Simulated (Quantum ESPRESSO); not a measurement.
Input of a Quantum ESPRESSO 7.5 run:

Contents of pw.in:

```
&CONTROL
  calculation = 'scf'
  prefix = 'pwscf'
  outdir = './tmp'
  pseudo_dir = './pseudo'
  tprnfor = .true.
  tstress = .true.
  disk_io = 'low'
/
&SYSTEM
  ibrav = 0
  celldm(1) = 8
  nat = 3
  ntyp = 2
  ecutwfc = 60
  ecutrho = 440
  nbnd = 25
  input_dft = 'pbesol'
  occupations = 'smearing'
  smearing = 'fd'
  degauss = 0.00367493
/
&ELECTRONS
  conv_thr = 6d-10
  electron_maxstep = 120
  mixing_beta = 0.3
/
ATOMIC_SPECIES
Te   127.6000 Te_pbe_v1.uspp.F.UPF
Pd   106.4200 Pd_ONCV_PBE-1.0.oncvpsp.upf
CELL_PARAMETERS alat
  0.9534849377565   0.0000000000000   0.0000000000000
 -0.4767424688782   0.8257421782286   0.0000000000000
  0.0000000000000   0.0000000000000   1.2108892575071
ATOMIC_POSITIONS crystal
Te     0.6666666667    0.3333333333    0.7500000000
Te     0.3333333333    0.6666666667    0.2500000000
Pd     0.0000000000    0.0000000000    0.0000000000
K_POINTS automatic
8 8 5 0 0 0
HUBBARD {atomic}
U Pd-4d 3.0
```

Contents of pp_density.in:

```
&INPUTPP
  prefix = 'pwscf'
  outdir = './tmp'
  filplot = 'density.dat'
  plot_num = 0
/
&PLOT
  nfile = 1
  filepp(1) = 'density.dat'
  iflag = 3
  output_format = 6
  fileout = 'density.cube'
/
```

The input pp_potential.in:

```
&INPUTPP
  prefix = 'pwscf'
  outdir = './tmp'
  filplot = 'potential.dat'
  plot_num = 11
/
&PLOT
  nfile = 1
  filepp(1) = 'potential.dat'
  iflag = 3
  output_format = 6
  fileout = 'potential.cube'
/
```

Potentials or basis: SSSP 1.3 efficiency PBE.

Command:

```sh
$ OMP_NUM_THREADS=1 pw.x -in pw.in > pw.out
$ OMP_NUM_THREADS=1 pp.x -in pp_density.in > pp_density.out
$ OMP_NUM_THREADS=1 pp.x -in pp_potential.in > pp_potential.out
```

(1) Estimate the band gap on the k mesh.

(2) What does it give for the largest force?

(3) What does it give for the pressure?

Results:

(1) none (metal or under the smearing width).

(2) 0.850 eV/Å.

(3) 2.9 GPa.

Caveat: the potentials were made for another functional, which shifts forces and pressure; the cell's inner coordinates are idealised or old, which leaves forces on the atoms; U without spin polarisation on a metal has little footing; the U is typed as a test and isn't derived for this compound.

Cost: the PBEsol+U single point behind this (3 atoms in its input) took 67 s (wall time) on one thread of Arm Neoverse V2. The host was shared, so the time is rough.
